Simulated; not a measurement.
# NbIr (P4/mmm): electronic heat capacity and spin susceptibility from the density of states

Computed with DFT r2SCAN, scalar-relativistic, plane waves, PAW.

Cutoff 500 eV; k points 14×14×12 on the computed 2-atom cell (Γ-centred); Gaussian smearing, width 0.10 eV; no spin polarisation.

Relaxed cell: P4/mmm, a = 2.861 Å, b = 2.861 Å, c = 3.870 Å, α = 90.00°, β = 90.00°, γ = 90.00°, 2 atoms in the primitive cell. Whether it is the stable form of this composition wasn't checked.

The density of states at the Fermi level is 1.501 states/eV in the cell of 2 atoms (1 formula unit; both spins, tetrahedra on a 21×21×18 mesh).

Q: What Sommerfeld coefficient and Pauli susceptibility does this give?

A: Per formula unit N(E_F) = 1.501 states/eV. γ = (π²/3) k_B² N(E_F) N_A = 2.357 mJ/(mol K²) per state/eV, so γ = 3.5 mJ/(mol K²), a mole of formula units. χ_P = μ_B² N(E_F) N_A = 3.23×10⁻⁵ emu/mol per state/eV gives 4.9×10⁻⁵ emu/mol. This is the bare band result: a measured γ of the same phase is as a rule larger by a factor 1 + λ from phonons and spin fluctuations, the spin part of χ is larger by the Stoner factor, and a measured χ also holds orbital and core terms. N(E_F) at one energy is sensitive to the mesh where the density of states has sharp peaks.

Spin-orbit coupling is left out, which matters for the bands of heavy elements.

Cost: 1 run of about 1.1 core-minutes, on Arm Neoverse V1 (shared hosts).